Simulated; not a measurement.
# Cu: strain energy, fitted

Cu, I4/mmm, a = 2.890 Å, c = 2.720 Å. This isn't the element's structure at ambient conditions. The program: PBEsol, PAW, 420 eV, Γ-centred 18×18×20 mesh on 2 atoms, Gaussian smearing 0.10 eV; no spin polarisation. Series: equal strain along all axes, cell held, atoms fixed by symmetry; x is the strain in per cent. y is the free energy over the unstrained cell, V0 = 11.360 Å³/atom.

| x (%) | y (meV/atom) |
| --- | --- |
| -3.0 | ? |
| -2.0 | 23.06 |
| -1.0 | 5.56 |
| 0.0 | 0.00 |
| 1.0 | 5.04 |
| 2.0 | 19.47 |
| 3.0 | 42.21 |

Q: Fit y = c2 x² + c3 x³ to the other rows, turn c2 into a modulus, and predict the missing energy.

A: Least squares on the rows shown. y = 5.3284 x² − 0.21464 x³. In eV per unit strain² c2 is 53.28; the stiffness is B for this strain (E = 9/2 B V0 ε², shape held): 2 × 53.28 × 160.2 / (9 × 11.360) = 167 GPa. At x = -3.0 the fit asked for gives 53.75 meV/atom. The run gave 53.98 meV/atom, so the fit is 0.23 meV/atom too low, 0.43 % of the span of the series, against an rms of 0.07 meV/atom on the fitted rows. The row lies outside the fitted range. With a term in x⁴ added, a fit to the same known rows predicts 54.34 meV/atom, which misses by about as much or more on the other side: the known rows don't fix the higher terms.

Timing: 7 of the runs behind this (PBEsol single point; inputs of 2 atoms) took 11 to 35 s of wall time each (median 26 s), on one thread of AMD EPYC (Zen 3) or Arm Neoverse V2. Launch command: `dft run input.yaml --threads 1 --pin off --max-ram 2560MiB --backend cpu --events-out ev --progress --plain --runs-dir out`. The hosts were shared, so the times are rough. The program was a development build.
